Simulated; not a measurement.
Single points with PBE, PAW, spin-restricted, at the geometries given.

Question: Which of them gave these results: no gap, pressure -0.6 GPa, largest force 0.55 eV/Å, largest positive Bader charge +1.22 e?
A.
SnAu (420 eV, 9×9×6 mesh on the cell that ran, as a rule the primitive one, fermi-dirac 0.1 eV)
```cif
data_structure
_symmetry_space_group_name_H-M 'P6_3/mmc'
_symmetry_Int_Tables_number 194
_cell_length_a 4.2908
_cell_length_b 4.2908
_cell_length_c 5.4824
_cell_angle_alpha 90.000
_cell_angle_beta 90.000
_cell_angle_gamma 120.000
_cell_volume 87.42
loop_
_atom_site_label
_atom_site_type_symbol
_atom_site_symmetry_multiplicity
_atom_site_Wyckoff_symbol
_atom_site_fract_x
_atom_site_fract_y
_atom_site_fract_z
_atom_site_occupancy
Au1 Au 2 a 0.00000 0.00000 0.50000 1
Sn1 Sn 2 d 0.33333 0.66667 0.75000 1
```
B.
AuI (420 eV, 6×6×2 mesh on the cell that ran, as a rule the primitive one, fermi-dirac 0.1 eV)
Space group P4_2/ncm:1 (No. 138). a = 4.325 Å, b = 4.325 Å, c = 13.652 Å, α = 90.00°, β = 90.00°, γ = 90.00°
| atom | site | symmetry | x | y | z |
| --- | --- | --- | --- | --- | --- |
| Au | 4c | ..2/m | 0.2500 | 0.7500 | 0.7500 |
| I | 4e | 2.mm | 0.5000 | 0.0000 | 0.9030 |
C.
NaAlGe (420 eV, 8×8×5 mesh on the cell that ran, as a rule the primitive one, fermi-dirac 0.1 eV)
Space group P4/nmm:1 (No. 129). a = 4.175 Å, b = 4.175 Å, c = 7.451 Å, α = 90.00°, β = 90.00°, γ = 90.00°
```csv
atom,site,symmetry,x,y,z
Al,2a,-4m2,0.0000,0.0000,0.0000
Ge,2c,4mm,0.5000,0.0000,0.2230
Na,2c,4mm,0.5000,0.0000,0.6220
```

Answer: C. The others gave SnAu: no gap, 8.3 GPa; AuI: gap 1.60 eV, 3.5 GPa.

Origins: SnAu, a database entry at a rescaled volume; NaAlGe, a known structure type with other elements, at an estimated volume; AuI, a database entry at a rescaled volume. Caveats for one or more cells: no spin-orbit coupling, which can shift this gap by tenths of an eV.

Run times: 3 timed runs behind this (inputs of 4 to 8 atoms) needed 28 to 98 s of wall time each, on one thread (processor not recorded). The program was a development build.
